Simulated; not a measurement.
Theory: DFT PBE, scalar-relativistic, plane waves, PAW. All cells share a 420 eV cutoff and Γ-centred k meshes spaced at most about 0.3 Å⁻¹ (about 0.25 or finer for metals, 2π included). No spin polarisation in the final relaxations.

All energies are static (0 K, no zero-point motion).

Compare these two cells of SbS, each relaxed at this level.

A. Space group P4/mmm (No. 123), tetragonal, a = 3.026 Å, c = 5.398 Å. Sb has 2 S at 2.70 Å and 4 Sb at 3.03 Å; S has 2 Sb at 2.70 Å and 4 S at 3.03 Å.

B. Space group Fm-3m (No. 225), cubic, a = 5.785 Å. Around Sb lie 6 S at 2.89 Å; S is surrounded by 6 Sb at 2.89 Å.

**Question.** Which arrangement of the elements on these sites is preferred, and by what margin?

**Answer.** B is lower, by 219 meV/atom. The two share one framework of sites and differ in which element sits where. A has space group P4/mmm (No. 123), 24.7 Å³/atom and no gap on its mesh; B has the rock salt type, space group Fm-3m (No. 225), 24.2 Å³/atom and no gap. Counting S atoms around Sb (those within 1.25 times the shortest such distance or 1.15 times the sum of covalent radii; the shortest distance is added where it is long for a bond), A has Sb 2 and B has Sb 6 from 2.9 Å. A holds Sb–Sb nets (shortest 3.03 Å); in B the shortest Sb–Sb distance is 4.09 Å. Even the lower one lies +0.08 eV/atom against the reference forms of the elements (uncorrected), so neither is stable at this level. Both come from invented guesses. A third cell relaxed alike, in P-1 (a Materials Project cell), lies 131 meV/atom below the lower of the two.

Spin–orbit coupling, which can matter for Sb, is left out. In P4/mmm, Fm-3m an odd number of electrons in the primitive cell allows no gap without spin; a larger cell or a magnetic state could open one. A magnetic state wasn't ruled out in cells without spin, among them Fm-3m. Cells relaxed within their symmetry can be saddle points.

Time and hardware: 3 of the runs behind this (PBE cell relaxation; inputs of 2 to 4 atoms) took 2 to 28 min of wall time each, on one thread of AMD EPYC (Zen 3). Launch command: `dft run input.yaml --threads 1 --pin off --max-ram 2560MiB --backend cpu --events-out ev --progress --plain --runs-dir out`. The hosts were shared, and the program was a development build.
